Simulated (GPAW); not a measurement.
DyAl in GPAW: convergence with plane-wave cutoff (eV)

The system is DyAl.

```
Dy Al
1.0
     3.58356    0.00000    0.00000
     0.00000    3.58356    0.00000
     0.00000    0.00000    3.58356
Dy Al
1 1
Cartesian
  1.7918 1.7918 1.7918
  0.0000 0.0000 0.0000
```

The cell comes from a database or a generator and needn't be the stable form of this composition.

```yaml
Program: GPAW 26.7.0
Task: convergence study
Functional: LDA
Potentials_or_basis: the program's PAW data sets (release 1.2.1) made for this functional
Cutoff: 300 eV
Basis: pw
k_mesh: 6 × 6 × 6
Occupations: fermi-dirac, width 0.05 eV
Spin: collinear spin, ferromagnetic start
Starting_moments: "[5.0, 0.0] μB"
```

These are the settings of the first run; the series varies plane-wave cutoff (eV), with any setting tied to it.

Hardware: 1 thread of Intel(R) Xeon(R) Platinum 8559C (Emerald Rapids), on a shared host.

| plane-wave cutoff (eV) | energy less the tightest run, at zero smearing (meV/atom) | pressure (GPa) | largest site moment (μB) | SCF cycles | CPU time (s) | peak memory (GiB) |
| --- | --- | --- | --- | --- | --- | --- |
| 300 | 143.00 | -4.02 | 4.65 | 16 | 13 | 0.15 |
| 350 | 119.93 | -4.49 | 4.65 | 17 | 15 | 0.16 |
| 400 | 77.19 | -4.93 | 4.64 | 17 | 22 | 0.17 |
| 500 | 20.54 | -3.63 | 4.64 | 17 | 21 | 0.18 |
| 600 | 14.78 | -3.28 | 4.64 | 17 | 34 | 0.19 |
| 700 | 7.81 | -3.42 | 4.64 | 17 | 38 | 0.21 |
| 800 | 3.02 | -3.22 | 4.64 | 17 | 42 | 0.22 |
| 1000 | 1.50 | -3.22 | 4.64 | 17 | 65 | 0.26 |
| 1200 | 0.00 | -3.16 | 4.64 | 17 | 74 | 0.3 |

Against the tightest run, the pressure stays within 0.1 GPa from 800 on; the largest site moment stays within 0.02 μB from 300 on. Not settled before the last step: the energy (to 1 meV/atom). The tightest run that finished is the yardstick and may itself not be fully converged.

Caveat, for the tightest run too: one-centre terms of the f shell are cut off; the magnetic or orbital state may not be the lowest. The state reached can hang on the start; a lower one may exist.
